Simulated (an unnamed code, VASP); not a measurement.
# One calculation of CuI, two programs

The input INCAR:

```
SYSTEM = CuI
ALGO = Normal
EDIFF = 1E-7
ENCUT = 520
GGA = PE
ISIF = 2
ISMEAR = -1
LASPH = .TRUE.
LCHARG = .FALSE.
LREAL = .FALSE.
LWAVE = .FALSE.
NBANDS = 26
NELM = 80
PREC = Accurate
SIGMA = 0.05
```

Contents of KPOINTS:

```
k-points
0
G
  7 7 4
  0 0 0
```

Contents of POSCAR:

```
CuI
1.0
    4.2810729539      0.0000000000      0.0000000000
   -2.1405364770      3.7075179335      0.0000000000
    0.0000000000      0.0000000000      7.0424146736
I Cu
2 2
Direct
    0.6666666667      0.3333333333      0.8850000000
    0.3333333333      0.6666666667      0.3850000000
    0.6666666667      0.3333333333      0.5000000000
    0.3333333333      0.6666666667      0.0000000000
```

input.yaml

```yaml
crystal:
  lattice:
    - [4.2810729539, 0.0, 0.0]
    - [-2.140536477, 3.7075179335, 0.0]
    - [0.0, 0.0, 7.0424146736]
  atoms:
    - { symbol: I, position: [0.6666666667, 0.3333333333, 0.885] }
    - { symbol: I, position: [0.3333333333, 0.6666666667, 0.385] }
    - { symbol: Cu, position: [0.6666666667, 0.3333333333, 0.5] }
    - { symbol: Cu, position: [0.3333333333, 0.6666666667, 0.0] }
hamiltonian:
  xc: pbe
  pseudopotentials: { kind: paw }
kpoints:
  mp_grid: { grid: [7, 7, 4] }
scf:
  occupations: { method: fermi_dirac, width: 0.05 }
output:
  forces: true
  stress: true
  eigenvalues: true
  write_density: true
  write_potential: true
  elf: true
  volumetric_format: npy
```

Change from the starting cell: volume scaled by 0.98.

Alike in both runs: task single point; functional PBE; k mesh 7 × 7 × 4; occupations fermi-dirac, width 0.05 eV; no spin polarisation.

```csv
,VASP,unnamed code
version,VASP 6.6.1,unnamed code
potentials or method,"VASP PAW PBE potentials, release 64 (I, Cu)",unnamed-code PAW
plane-wave cutoff (eV),520,420
valence electrons in the cell,36,72
```

```csv
,VASP,unnamed code,unnamed code less VASP
gap on the k mesh at the Fermi level (eV),1.18,1.16,-0.022
least direct gap on the mesh (eV),1.18,1.16,-0.022
pressure (GPa),0.4,0.4,-0.03
largest component of the traceless stress (GPa),0.72,0.72,-0.004
rms of the force components (eV/Å),0.099,0.098,-0.0008
```

Atom by atom the forces differ by 0.001 eV/Å (rms over components). With one functional, cell and mesh, what is left measures potentials, basis and numerics. The two sets of potentials don't hold the same shells in valence.

Caveats: spin-orbit coupling is left out, which moves the levels of the heavy elements; odd divisions of the mesh miss points on the zone boundary, where band edges often lie, so the gap on the mesh can be too wide (unnamed code).

Time and hardware:

|  | VASP | unnamed code |
| --- | --- | --- |
| wall time | not given | 6.4 s |
| run on | 1 core | 2 threads |
| processor | Intel Xeon Platinum 8559C (Emerald Rapids) | Arm Neoverse V2 |
| launch command | `mpirun -np 1 vasp_std > vasp.out` | `dft run input.yaml --threads 2 --pin off --max-ram 5120MiB --backend cpu --events-out ev --progress --plain --runs-dir out` |

Each run was timed once on a host shared with other jobs, which can slow it. A run may also have computed things that aren't shown. The unnamed code was a development build.
